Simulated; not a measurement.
Crystal: YTe.

```xyz
2
Lattice="0.0000 3.0400 3.0400 3.0400 0.0000 3.0400 3.0400 3.0400 0.0000" Properties=species:S:1:pos:R:3 pbc="T T T"
Te    0.0000    0.0000    0.0000
Y     3.0400    3.0400    3.0400
```

| Quantity | Value |
| --- | --- |
| Program | unnamed code |
| Task | relaxation of cell and atoms |
| Functional | r2SCAN |
| Potentials or basis | built-in PAW |
| Cutoff | 500 eV (not typed: the program's choice for these potentials) |
| k mesh | 8 × 8 × 8 |
| Occupations | fermi-dirac, width 0.05 eV |
| Spin | no spin polarisation |
| Hubbard terms | Y d U = 2 eV |

At the start: volume 28.09 Å³/atom.

**Question.** Where does the relaxation end?

**Answer.** It ends after 5 steps and the volume is 30.27 Å³/atom (+7.8 %); space group Fm-3m (No. 225, to 0.05 Å).

The path:
| step | energy change (eV) | largest force (eV/Å) | volume (Å³) |
| --- | --- | --- | --- |
| 1 | 0.0000 | 0.0000 | 56.19 |
| 2 | -0.0126 | 0.0000 | 64.87 |
| 3 | -0.0644 | 0.0000 | 61.03 |
| 4 | -0.0653 | 0.0000 | 60.54 |
| 5 | -0.0661 | 0.0000 | 60.54 |

Final structure:
```xyz
2
Lattice="0.0000 3.1166 3.1166 3.1166 0.0000 3.1166 3.1166 3.1166 0.0000" Properties=species:S:1:pos:R:3 pbc="T T T"
Te    0.0000    0.0000    0.0000
Y     3.1166    3.1166    3.1166
```

Caveat: the plane-wave basis is chosen anew once the cell has moved, so the energies of steps on either side of that aren't comparable; U without spin polarisation on a metal has little footing; the PAW data sets come from PBE, with cores solved anew for the run's functional, which leaves a small shift of forces and pressure; the U is typed as a test and isn't derived for this compound.

Cost: the r2SCAN+U cell relaxation behind this (2 atoms in its input) took 19 s of wall time on 2 threads of Arm Neoverse V1, with a peak memory of 0.59 GiB. The command was `dft run input.yaml --threads 2 --pin off --max-ram 5632MiB --backend cpu --events-out ev --progress --plain --runs-dir out`. The host was shared with other jobs. The program was a development build.
